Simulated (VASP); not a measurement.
VASP 6.6.1 run: MgSe

INCAR

```
GGA = PE
NELM = 73
LASPH = .TRUE.
NSW = 0
LWAVE = .FALSE.
ENCUT = 120
SIGMA = 0.02
NBANDS = 11
ISIF = 2
LREAL = .FALSE.
IBRION = -1
LCHARG = .FALSE.
EDIFF = 1E-7
ISMEAR = -1
PREC = Accurate
```

KPOINTS

```
KPOINTS created by Atomic Simulation Environment
0
Gamma
8 8 8
0 0 0
```

POSCAR

```
Mg Se
 1.0000000000000000
     0.0000000000000000    2.9735406499518717    2.9735406499518717
     2.9735406499518717    0.0000000000000000    2.9735406499518717
     2.9735406499518717    2.9735406499518717    0.0000000000000000
 Mg  Se
   1   1
Cartesian
  0.0000000000000000  0.0000000000000000 -0.0000000000000000
  1.4867703249759356  1.4867703249759356  1.4867703249759356
```

The recommended PBE PAW datasets give the neutral cell 8 valence electrons.

Command

```
mpirun -np 1 vasp_std
```

Task: How does this run end, and what does it give?

Result: It converged. Results: gap between bands v and c on the k mesh 2.55 eV; least direct gap on the k mesh 2.55 eV; pressure -5.1 GPa. Band v is the last that the valence electrons fill when counted band by band, and c is the next.

OSZICAR

```
N       E                     dE             d eps       ncg     rms          rms(c)
DAV:   1     0.604793118643E+01    0.60479E+01   -0.15666E+03   649   0.178E+02
DAV:   2    -0.740231251184E+01   -0.13450E+02   -0.13257E+02   766   0.566E+01
DAV:   3    -0.779313486412E+01   -0.39082E+00   -0.39068E+00   760   0.985E+00
DAV:   4    -0.779415368667E+01   -0.10188E-02   -0.10188E-02   733   0.567E-01
DAV:   5    -0.779415625280E+01   -0.25661E-05   -0.25662E-05   757   0.261E-02    0.825E+00
DAV:   6    -0.753993842700E+01    0.25422E+00   -0.44408E-01   665   0.227E+00    0.510E+00
DAV:   7    -0.750304517056E+01    0.36893E-01   -0.25974E-01   713   0.182E+00    0.142E+00
DAV:   8    -0.750284480637E+01    0.20036E-03   -0.19672E-02   677   0.519E-01    0.298E-01
DAV:   9    -0.750282088723E+01    0.23919E-04   -0.45467E-04   755   0.106E-01    0.165E-01
DAV:  10    -0.750305269586E+01   -0.23181E-03   -0.52123E-04   686   0.100E-01    0.808E-02
DAV:  11    -0.750304430638E+01    0.83895E-05   -0.45353E-05   778   0.233E-02    0.277E-02
DAV:  12    -0.750304848217E+01   -0.41758E-05   -0.95278E-06   731   0.127E-02    0.282E-03
DAV:  13    -0.750304925167E+01   -0.76950E-06   -0.15980E-07   770   0.174E-03    0.518E-03
DAV:  14    -0.750304913147E+01    0.12020E-06   -0.13055E-07   499   0.133E-03    0.244E-04
DAV:  15    -0.750304902846E+01    0.10301E-06   -0.15465E-08   406   0.592E-04    0.627E-04
DAV:  16    -0.750304901363E+01    0.14826E-07   -0.25183E-09   370   0.191E-04
   1 F= -.75030490E+01 E0= -.75030490E+01  d E =-.143379E-11
```

These settings aren't sound, so the numbers aren't properties of the crystal.

The fault: cutoff far too low.

On sound settings PBE gives a gap of 2.64 eV on its mesh and a pressure of 1.1 GPa for the intended cell. This run's energy (σ→0) differs from it by 6 meV an atom.

The VASP run behind this (2 atoms in its input) took 4.4 s of wall time on one MPI rank of Intel Xeon Platinum 8488C. The host was shared with other jobs, which can slow a run.
